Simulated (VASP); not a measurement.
The system is TiPt.

```
Ti Pt
1.0
     4.60029    0.00000    0.00000
     0.00000    2.76817    0.00000
     0.00000    0.00000    4.85031
Ti Pt
2 2
Direct
  0.25000 0.50000 0.69878
  0.75000 0.50000 0.30122
  0.25000 0.00000 0.18781
  0.75000 0.00000 0.81219
```

The cell comes from a database or a generator and needn't be the stable form of this composition.

* Program: VASP 6.6.1
* Task: relaxation of cell and atoms
* Functional: PBE
* Potentials or basis: VASP PAW PBE potentials, release 64 (Ti_sv, Pt)
* Cutoff: 600 eV
* k mesh: 4 × 6 × 4
* Occupations: gaussian, width 0.1 eV
* Spin: no spin polarisation

At the start: pressure 2.9 GPa; volume 15.44 Å³/atom.

**Question.** How do energy, volume and symmetry change on relaxing?

**Answer.** Over 6 steps the energy falls by 3.1 meV/atom and the volume is 15.66 Å³/atom (+1.4 %); space group Pmma (No. 51, to 0.05 Å).

Step by step:
| step | energy change (eV) | largest force (eV/Å) | pressure (GPa) | volume (Å³) |
| --- | --- | --- | --- | --- |
| 1 | 0.0000 | 0.1481 | 2.93 | 61.77 |
| 2 | 0.0145 | 0.0355 | -4.91 | 64.32 |
| 3 | -0.0106 | 0.0721 | -0.34 | 62.76 |
| 4 | -0.0119 | 0.0607 | 0.02 | 62.64 |
| 5 | -0.0120 | 0.0620 | -0.02 | 62.66 |
| 6 | -0.0123 | 0.0383 | 0.02 | 62.62 |

Final structure:
```
Ti Pt
1.0
     4.63649    0.00000    0.00000
     0.00000    2.76294    0.00000
     0.00000    0.00000    4.88846
Ti Pt
2 2
Direct
  0.25000 0.50000 0.69692
  0.75000 0.50000 0.30308
  0.25000 0.00000 0.18756
  0.75000 0.00000 0.81244
```

Caveat: the k mesh is coarse (spacing up to 0.38 Å⁻¹), so the values aren't converged.

The PBE cell relaxation behind this (4 atoms in its input) took 2.9 min on one MPI rank of AMD EPYC 9R45 (Zen 5). The command was `mpirun -np 1 vasp_std > vasp.out`. The host was shared, so the time is rough.
